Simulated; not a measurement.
Level of theory: DFT PBE, scalar-relativistic, plane waves, PAW. All cells share a 420 eV cutoff and Γ-centred k meshes spaced at most about 0.3 Å⁻¹ (2π included). No spin polarisation.

Each guess is relaxed in cell and atoms at zero pressure, on a coarse mesh first where it starts far from rest and then on a converged one. The steps can't lower the symmetry of the start, but it can rise. Energies are static (0 K, no zero-point motion).

Two unrelaxed guesses for NaCl:

A.

```
CELL_PARAMETERS angstrom
3.81812 0.00000 0.00000
0.00000 3.81812 0.00000
0.00000 0.00000 5.85931
ATOMIC_POSITIONS crystal
Na 0.50000 0.50000 0.50000
Cl 0.00000 0.00000 0.50000
```

B.

```
CELL_PARAMETERS angstrom
-1.76302 1.76302 5.96577
1.76302 -1.76302 5.96577
1.76302 1.76302 -5.96577
ATOMIC_POSITIONS crystal
Na 0.54200 0.54200 0.00000
Na 0.29200 0.79200 0.50000
Cl 0.95800 0.95800 0.00000
Cl 0.70800 0.20800 0.50000
```

Question: Do they relax into the same structure? If not, which is lower?

Answer: No. B ends lower, by 59 meV/atom. A: P4/mmm at 42.7 Å³/atom → P4/mmm at 46.8 Å³/atom; B: I4_1md at 18.5 Å³/atom → I4_1md at 23.4 Å³/atom. Counting Cl atoms around Na (those within 1.25 times the shortest such distance or 1.15 times the sum of covalent radii), the end of A has Na 4 and the end of B has Na 6. End of A. Conventional cell: a = 3.853 Å, c = 6.300 Å. Na is surrounded by 4 Cl at 2.72 Å; around Cl lie 4 Na at 2.72 Å. End of B. Conventional cell: a = 3.702 Å, c = 13.652 Å. Around Na lie 6 Cl at 2.87–2.90 Å; Cl has 6 Na at 2.87–2.90 Å.

Shaken at random and relaxed again, the end of A came back. Shaken at random and relaxed again, the end of B came back. Neither end is the lowest form computed: that has the rock salt type, space group Fm-3m (No. 225), is reached from a measured cell (COD) and lies 81 meV/atom below the better end. No dispersion correction is applied, so the spacing and binding between layers, chains or molecules are poorly described (P4/mmm), and this can change margins and order among such cells. Some structure types and database cells were kept out of the candidates from the start, so a known form may be missing.
